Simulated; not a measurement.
The system is NiS (Millerite).

```
CELL_PARAMETERS angstrom
4.80950 2.77677 1.04997
-4.80950 2.77677 1.04997
0.00000 -5.55353 1.04997
ATOMIC_POSITIONS crystal
Ni 0.26362 0.00019 0.00019
Ni 0.00019 0.00019 0.26362
Ni 0.00019 0.26362 0.00019
S 0.39160 0.72880 0.72880
S 0.72880 0.72880 0.39160
S 0.72880 0.39160 0.72880
```

Base run:

```yaml
Program: an electronic-structure code
Functional: PBE
Potentials_or_basis: built-in PAW
Cutoff: "420 eV (not typed: the program's choice for these potentials)"
k_mesh: 9 × 9 × 9
Occupations: gaussian, width 0.013 eV
Spin: collinear spin, ferromagnetic start
Starting_moments: "[1.0, 1.0, 1.0, 0.0, 0.0, 0.0] μB"
```

Its results: band gap on the k mesh none (metal or under the smearing width); pressure -1.4 GPa; net moment 0.00 μB per cell; largest force 0.099 eV/Å.

**Question.** The run is repeated on the same cell with these changes: functional from PBE to r2SCAN; cutoff from 420 eV (not typed: the program's choice for these potentials) to 500 eV (not typed: the program's choice for these potentials); occupations from gaussian, width 0.013 eV to fermi-dirac, width 0.05 eV. What comes out?

**Answer.** Band gap on the k mesh none (metal or under the smearing width); pressure -4.0 GPa; net moment 0.00 μB per cell; largest force 0.207 eV/Å.

Caveats: the starting moments weren't kept; the magnetic or orbital state may not be the lowest (some runs); the PAW data sets come from PBE, with cores solved anew for the run's functional, which leaves a small shift of forces and pressure (some runs).

Wall-clock times with 6 atoms in the input: PBE single point, 28 s; r2SCAN band structure, 2.1 min. They ran on 2 threads of Intel Xeon 6975P-C (Granite Rapids). Launch command: `dft run input.yaml --threads 2 --pin off --max-ram 5632MiB --backend cpu --events-out ev --progress --plain --runs-dir out`. This isn't a like-for-like benchmark. The hosts were shared with other jobs. The program was a development build.
